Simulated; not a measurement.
Ca2Mg5Si8H2O24: field gradients at two levels of theory

Cell: a COD entry whose atoms were relaxed with PBE, the cell held.

```
Ca Mg Si H O
1.0
     4.91795   -9.02250    0.00000
     4.91795    9.02250    0.00000
    -1.34308    0.00000    5.10136
Ca Mg Si H O
2 5 8 2 24
Direct
  0.72198 0.27802 0.50000
  0.27802 0.72198 0.50000
  0.91251 0.08749 0.50000
  0.08749 0.91251 0.50000
  0.82383 0.17617 0.00000
  0.17617 0.82383 0.00000
  0.00000 0.00000 0.00000
  0.19801 0.36596 0.29825
  0.63404 0.80199 0.70175
  0.80199 0.63404 0.70175
  0.36596 0.19801 0.29825
  0.11732 0.46045 0.80556
  0.53955 0.88268 0.19444
  0.88268 0.53955 0.19444
  0.46045 0.11732 0.80556
  0.21292 0.21292 0.76789
  0.78708 0.78708 0.23211
  0.02658 0.19811 0.21777
  0.80189 0.97342 0.78223
  0.97342 0.80189 0.78223
  0.19811 0.02658 0.21777
  0.94683 0.28949 0.72448
  0.71051 0.05317 0.27552
  0.05317 0.71051 0.27552
  0.28949 0.94683 0.72448
  0.11128 0.11128 0.71600
  0.88872 0.88872 0.28400
  0.88371 0.38584 0.21188
  0.61416 0.11629 0.78812
  0.11629 0.61416 0.78812
  0.38584 0.88371 0.21188
  0.21305 0.48601 0.10598
  0.51399 0.78695 0.89402
  0.78695 0.51399 0.89402
  0.48601 0.21305 0.10598
  0.22978 0.46290 0.59602
  0.53710 0.77022 0.40398
  0.77022 0.53710 0.40398
  0.46290 0.22978 0.59602
  0.34168 0.34168 0.28489
  0.65832 0.65832 0.71511
```

Atoms are numbered from 1 in the order listed; like atoms form one site, named after its first atom.

First run. Level of theory: DFT, PBE, plane waves and PAW, scalar-relativistic, 420 eV cutoff, Γ-centred 3×3×5 k-points, Fermi–Dirac smearing 0.02 eV.

| site | atom | V_zz (10²¹ V/m²) | η |
| --- | --- | --- | --- |
| Ca | 1 | -4.36 | 0.92 |
| Mg3 | 3 | 0.40 | 0.12 |
| Mg5 | 5 | 0.28 | 0.40 |
| Mg7 | 7 | 0.70 | 0.31 |
| Si8 | 8 | -1.25 | 0.50 |
| Si12 | 12 | -4.17 | 0.41 |
| H | 16 | 4.41 | 0.00 |
| O18 | 18 | 5.04 | 0.02 |
| O22 | 22 | 5.41 | 0.25 |
| O26 | 26 | 13.35 | 0.01 |
| O28 | 28 | 5.31 | 0.06 |
| O32 | 32 | 8.49 | 0.49 |
| O36 | 36 | 8.49 | 0.16 |
| O40 | 40 | 8.79 | 0.20 |

Second run. The same atoms and settings, except that the functional is r2SCAN and the cutoff is 500 eV.

Question: Given the first result, estimate the second.

Answer: 

```tsv
site	atom	V_zz	η	change of V_zz
Ca	1	-4.43	0.94	-0.07
Mg3	3	0.41	0.09	+0.01
Mg5	5	0.27	0.48	-0.01
Mg7	7	0.70	0.26	0.00
Si8	8	-1.29	0.51	-0.04
Si12	12	-4.19	0.42	-0.02
H	16	4.33	0.00	-0.08
O18	18	4.98	0.02	-0.06
O22	22	5.37	0.26	-0.04
O26	26	13.83	0.01	+0.48
O28	28	5.25	0.07	-0.06
O32	32	8.41	0.50	-0.08
O36	36	8.44	0.16	-0.05
O40	40	8.69	0.21	-0.10
```

The largest change of V_zz is on O26, from 13.35 to 13.83. In per cent, |V_zz| changes by +2 on Ca, 0 on Mg, 0 to +3 on Si, -2 on H, -1 to +4 on O (all sites that start above 0.5).

The entry's hydrogen positions were far off; the other atoms hardly move on relaxation.
For the second run: The largest force is 0.4 eV/Å, so the atoms aren't at the calculated equilibrium and relaxing them would move these values.

Timing: of two timed runs behind this (inputs of 41 atoms), the shorter took 54 s of wall time and the longer 2.1 min, on 4 threads of Intel Xeon 6975P-C (Granite Rapids). Launch command: `dft run input.yaml --threads 4 --pin off --max-ram 8192MiB --backend cpu --events-out ev --progress --plain --runs-dir out`. The hosts were shared, and the program was a development build.
